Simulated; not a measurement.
# 64-atom supercell of zincblende ZnS

What do PBEsol, HSE06 and r²SCAN give for the perfect crystal in this cell, and at what cost?

All numbers are computed with an electronic-structure code (PAW, plane waves).

**1. The starting cell**

64 atoms (32 Zn, 32 S); a = 10.713 Å, b = 10.713 Å, c = 10.713 Å, α = 90.00°, β = 90.00°, γ = 90.00°.

Plan of the steps: (2) PBEsol single point at the Γ point alone, on 1 × NVIDIA GB300 Max-Q with 8 threads of Arm Neoverse-V2; (3) HSE06 single point at the Γ point alone, on 1 × NVIDIA GB300 Max-Q with 8 threads of Arm Neoverse-V2; (4) r²SCAN single point at the Γ point alone, on 1 × NVIDIA GB300 Max-Q with 8 threads of Arm Neoverse-V2.

**2. PBEsol on the given atoms**

File in.yaml:

```yaml
crystal:
  lattice:
    - [10.712536, 0.000000, 0.000000]
    - [0.000000, 10.712536, 0.000000]
    - [0.000000, 0.000000, 10.712536]
  atoms:
    - { symbol: Zn, position: [0.000000, 0.000000, 0.000000] }
    - { symbol: Zn, position: [0.000000, 0.000000, 0.500000] }
    - { symbol: Zn, position: [0.000000, 0.500000, 0.000000] }
    - { symbol: Zn, position: [0.000000, 0.500000, 0.500000] }
    - { symbol: Zn, position: [0.500000, 0.000000, 0.000000] }
    - { symbol: Zn, position: [0.500000, 0.000000, 0.500000] }
    - { symbol: Zn, position: [0.500000, 0.500000, 0.000000] }
    - { symbol: Zn, position: [0.500000, 0.500000, 0.500000] }
    - { symbol: Zn, position: [0.250000, 0.250000, 0.000000] }
    - { symbol: Zn, position: [0.250000, 0.250000, 0.500000] }
    - { symbol: Zn, position: [0.250000, 0.750000, 0.000000] }
    - { symbol: Zn, position: [0.250000, 0.750000, 0.500000] }
    - { symbol: Zn, position: [0.750000, 0.250000, 0.000000] }
    - { symbol: Zn, position: [0.750000, 0.250000, 0.500000] }
    - { symbol: Zn, position: [0.750000, 0.750000, 0.000000] }
    - { symbol: Zn, position: [0.750000, 0.750000, 0.500000] }
    - { symbol: Zn, position: [0.250000, 0.000000, 0.250000] }
    - { symbol: Zn, position: [0.250000, 0.000000, 0.750000] }
    - { symbol: Zn, position: [0.250000, 0.500000, 0.250000] }
    - { symbol: Zn, position: [0.250000, 0.500000, 0.750000] }
    - { symbol: Zn, position: [0.750000, 0.000000, 0.250000] }
    - { symbol: Zn, position: [0.750000, 0.000000, 0.750000] }
    - { symbol: Zn, position: [0.750000, 0.500000, 0.250000] }
    - { symbol: Zn, position: [0.750000, 0.500000, 0.750000] }
    - { symbol: Zn, position: [0.000000, 0.250000, 0.250000] }
    - { symbol: Zn, position: [0.000000, 0.250000, 0.750000] }
    - { symbol: Zn, position: [0.000000, 0.750000, 0.250000] }
    - { symbol: Zn, position: [0.000000, 0.750000, 0.750000] }
    - { symbol: Zn, position: [0.500000, 0.250000, 0.250000] }
    - { symbol: Zn, position: [0.500000, 0.250000, 0.750000] }
    - { symbol: Zn, position: [0.500000, 0.750000, 0.250000] }
    - { symbol: Zn, position: [0.500000, 0.750000, 0.750000] }
    - { symbol: S, position: [0.125000, 0.125000, 0.125000] }
    - { symbol: S, position: [0.125000, 0.125000, 0.625000] }
    - { symbol: S, position: [0.125000, 0.625000, 0.125000] }
    - { symbol: S, position: [0.125000, 0.625000, 0.625000] }
    - { symbol: S, position: [0.625000, 0.125000, 0.125000] }
    - { symbol: S, position: [0.625000, 0.125000, 0.625000] }
    - { symbol: S, position: [0.625000, 0.625000, 0.125000] }
    - { symbol: S, position: [0.625000, 0.625000, 0.625000] }
    - { symbol: S, position: [0.375000, 0.375000, 0.125000] }
    - { symbol: S, position: [0.375000, 0.375000, 0.625000] }
    - { symbol: S, position: [0.375000, 0.875000, 0.125000] }
    - { symbol: S, position: [0.375000, 0.875000, 0.625000] }
    - { symbol: S, position: [0.875000, 0.375000, 0.125000] }
    - { symbol: S, position: [0.875000, 0.375000, 0.625000] }
    - { symbol: S, position: [0.875000, 0.875000, 0.125000] }
    - { symbol: S, position: [0.875000, 0.875000, 0.625000] }
    - { symbol: S, position: [0.375000, 0.125000, 0.375000] }
    - { symbol: S, position: [0.375000, 0.125000, 0.875000] }
    - { symbol: S, position: [0.375000, 0.625000, 0.375000] }
    - { symbol: S, position: [0.375000, 0.625000, 0.875000] }
    - { symbol: S, position: [0.875000, 0.125000, 0.375000] }
    - { symbol: S, position: [0.875000, 0.125000, 0.875000] }
    - { symbol: S, position: [0.875000, 0.625000, 0.375000] }
    - { symbol: S, position: [0.875000, 0.625000, 0.875000] }
    - { symbol: S, position: [0.125000, 0.375000, 0.375000] }
    - { symbol: S, position: [0.125000, 0.375000, 0.875000] }
    - { symbol: S, position: [0.125000, 0.875000, 0.375000] }
    - { symbol: S, position: [0.125000, 0.875000, 0.875000] }
    - { symbol: S, position: [0.625000, 0.375000, 0.375000] }
    - { symbol: S, position: [0.625000, 0.375000, 0.875000] }
    - { symbol: S, position: [0.625000, 0.875000, 0.375000] }
    - { symbol: S, position: [0.625000, 0.875000, 0.875000] }
kpoints:
  mp_grid: { grid: [1, 1, 1] }
hamiltonian:
  xc: pbesol
scf:
  occupations: { method: fermi_dirac, width: 0.01 }
output:
  forces: true
  eigenvalues: true
  stress: true
  populations: true
  eigenstates: { kpoints: [[0, 0, 0]], e_range: [-6.0, 6.0], localisation: true }
```

Launch:

```
> dft run in.yaml --threads 8 --pin off --max-ram 118750MiB --runs-dir r --events-out ev --progress --plain --backend cuda --devices 0,
```

**3. HSE06 single point**

in.yaml: that of step 2 with these lines changed.

```diff
@@ -73,3 +73,3 @@
 hamiltonian:
-  xc: pbesol
+  xc: hse06
 scf:
@@ -79,3 +79,2 @@
   eigenvalues: true
-  stress: true
   populations: true
```

**4. r²SCAN single point**

in.yaml: that of step 3 with these lines changed.

```diff
@@ -73,3 +73,3 @@
 hamiltonian:
-  xc: hse06
+  xc: r2scan
 scf:
```

What does the calculation give? Wanted: for each run, top filled to lowest empty; energy; pressure.

As calculated:

| level | time | top filled to lowest empty (eV) | energy (eV/atom) | pressure (GPa) |
| --- | --- | --- | --- | --- |
| PBEsol | 5.3 s (GPU) | 2.07 | -2083.6916 | 0.36 |
| HSE06 | 36 s (GPU) | 3.48 | -2111.6739 | - |
| r²SCAN | 6.6 s (GPU) | 2.78 | -2116.7002 | - |

At the same k points, PBEsol gives a spacing 1.41 eV smaller and r²SCAN gives a spacing 0.70 eV smaller than the 3.48 eV of HSE06. Measured gap of Zn32S32: 3.85 eV (direct; 19 K; quoted in “Electronic, vibrational, and thermodynamic properties of ZnS (zincblende and rocksalt structure)”, 2009, arxiv:0911.5022). PBEsol gives 2.07 eV (-46.1 %). Other levels miss it by -10 % (HSE06), -28 % (r²SCAN). The calculated gaps hold no lattice vibrations or excitons. The price of HSE06 is about 6.8 times the time of PBEsol here. With one k point the spacing samples only the states that fold onto it, so it can exceed the gap over the zone.

**Sources of the measured values.**

From “Electronic, vibrational, and thermodynamic properties of ZnS (zincblende and rocksalt structure)”, 2009, arxiv:0911.5022, for a bulk crystal of Zn32S32 at 19 K: band gap 3.85 eV (direct).
